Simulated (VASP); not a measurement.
Set up this calculation in VASP 6.6.1, as the native input.

| Item | Value |
| --- | --- |
| Task | single point |
| Functional | PBE |
| Potentials or basis | VASP PAW PBE potentials, release 64 (Te, Si) |
| Cutoff | 900 eV |
| k mesh | 10 × 10 × 5 |
| Occupations | gaussian, width 0.02 eV |
| Spin | no spin polarisation |
| Further INCAR settings | ADDGRID = False; ALGO = Normal; EDIFF = 1e-08; NBANDS = 15 |

The structure of SiTe2 lies in POSCAR:

```
SiTe2
1.0
    3.8004703723      0.0000000000      0.0000000000
   -1.9002351861      3.2913038887      0.0000000000
    0.0000000000      0.0000000000      7.0790864000
Te Si
2 1
Direct
    0.6666666667      0.3333333333      0.2265916000
    0.3333333333      0.6666666667      0.7734084000
    0.0000000000      0.0000000000      0.0000000000
```

The cell comes from a database or a generator and needn't be the stable form of this composition.

The input as run:

INCAR

```
SYSTEM = SiTe2
PREC = Accurate
ENCUT = 900
EDIFF = 1E-8
ISMEAR = 0
SIGMA = 0.02
LREAL = .False.
LASPH = .True.
NELM = 100
ALGO = Normal
ISIF = 2
LWAVE = .False.
LCHARG = .False.
GGA = PE
NBANDS = 15
ADDGRID = .False.
```

KPOINTS

```
regular mesh
0
Gamma
  10 10 5
  0 0 0
```

Potentials or basis: VASP PAW PBE potentials, release 64 (Te, Si).

Run with:

```sh
$ cat potpaw_PBE.64/Te/POTCAR potpaw_PBE.64/Si/POTCAR > POTCAR
$ mpirun -np 1 vasp_std > vasp.out
```

Results of the run:

| Quantity | Value |
| --- | --- |
| Pressure | 0.7 GPa |
| Largest force | 0.227 eV/Å |
| Band gap on the k mesh | none (metal or under the smearing width) |

Caveat: this functional lacks dispersion, which binds the layers, so the pressure and a relaxed spacing across them are unreliable.

Run time: 2 min on 1 thread of Intel(R) Xeon(R) Platinum 8488C (Sapphire Rapids) (shared host), peak memory 0.42 GiB.
